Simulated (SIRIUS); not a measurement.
The system is CrB2.

```
CELL_PARAMETERS angstrom
2.97000 0.00000 0.00000
-1.48500 2.57210 0.00000
0.00000 0.00000 3.07000
ATOMIC_POSITIONS crystal
Cr 0.00000 0.00000 0.00000
B 0.66667 0.33333 0.50000
B 0.33333 0.66667 0.50000
```

Base run:

* Program: SIRIUS 7.12.0
* Functional: PBEsol
* Potentials or basis: PseudoDojo 0.4.1 PBE standard (scalar relativistic)
* Cutoff: 1280 eV
* Density cutoff: 5121 eV
* k mesh: 7 × 7 × 6
* Occupations: fermi-dirac, width 0.05 eV
* Spin: collinear spin, ferromagnetic start
* Starting moments: [3.0, 0.0, 0.0] μB
* Hubbard terms: Cr d U = 6 eV

Its results: band gap on the k mesh none (metal or under the smearing width); pressure 27.1 GPa; net moment 3.03 μB per cell.

**Question.** The run is repeated on the same cell with these changes: hubbard terms from Cr d U = 6 eV to Cr d U = 8 eV. What comes out?

**Answer.** Band gap on the k mesh none (metal or under the smearing width); pressure 38.2 GPa; net moment 3.28 μB per cell.

Caveats: the potentials were made for another functional, which shifts forces and pressure; a cell with one magnetic atom can't hold antiferromagnetic order, which such compounds often take; the U is typed as a test and isn't derived for this compound; the pressure on the cell as given is tens of GPa (some runs).

Timing: of two timed runs behind this (PBEsol+U single point; inputs of 3 atoms), the shorter took 2.6 min of wall time and the longer 2.7 min, on one thread of Intel Xeon at 2.5 GHz (Skylake/Cascade Lake). The hosts were shared with other jobs.
